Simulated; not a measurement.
CaSb2:

```
Sb Ca
1.0
     4.69673    0.00000    0.00000
     0.00000    4.27080    0.00000
    -2.02930    0.00000    8.76930
Sb Ca
4 2
Cartesian
  3.6847 3.2031 3.3589
  -1.0172 1.0677 5.4104
  -1.0523 3.2031 8.5985
  3.7197 1.0677 0.1708
  1.3291 3.2031 6.2457
  1.3383 1.0677 2.5237
```

The cell is a database's computed one.

Base run:

- Program: an electronic-structure code
- Functional: r2SCAN
- Potentials or basis: built-in PAW
- Cutoff: 500 eV
- Density cutoff: 2000 eV
- k mesh: 5 × 5 × 3
- Occupations: fermi-dirac, width 0.05 eV
- Spin: spin-orbit coupling, no magnetisation

Its results: band gap on the k mesh none (metal or under the smearing width); pressure -0.2 GPa; largest force 0.069 eV/Å.

**Question.** After a change of settings the same cell gave: band gap on the k mesh none (metal or under the smearing width); pressure -3.4 GPa; largest force 0.042 eV/Å. Which change was it?
A. functional from r2SCAN to PBEsol; cutoff from 500 eV to 420 eV; density cutoff from 2000 eV to 1680 eV; k mesh from 5 × 5 × 3 to 6 × 6 × 3
B. functional from r2SCAN to LDA; cutoff from 500 eV to 420 eV; density cutoff from 2000 eV to 1680 eV
C. functional from r2SCAN to PBEsol; cutoff from 500 eV to 420 eV; density cutoff from 2000 eV to 1680 eV
D. k mesh from 5 × 5 × 3 to 6 × 6 × 3; spin from spin-orbit coupling, no magnetisation to no spin polarisation; potential files from those of the base run to others of the same set

**Answer.** B.

Caveats: the PAW data sets come from PBE, with cores solved anew for the run's functional, which leaves a small shift of forces and pressure.

Not every run made on this cell is shown here.

Wall times with 6 atoms in the input: r2SCAN band structure, 40 s on 2 threads; LDA band structure with spin-orbit coupling, 3.8 min on 2 threads; r2SCAN band structure with spin-orbit coupling, 4 min on 2 threads; PBEsol band structure with spin-orbit coupling (2 runs), 7.2 to 11 min each on 1 to 2 threads. They ran on various AMD EPYC and Intel Xeon processors. Each time covers all that its run computed. The hosts were shared, and the program was a development build.
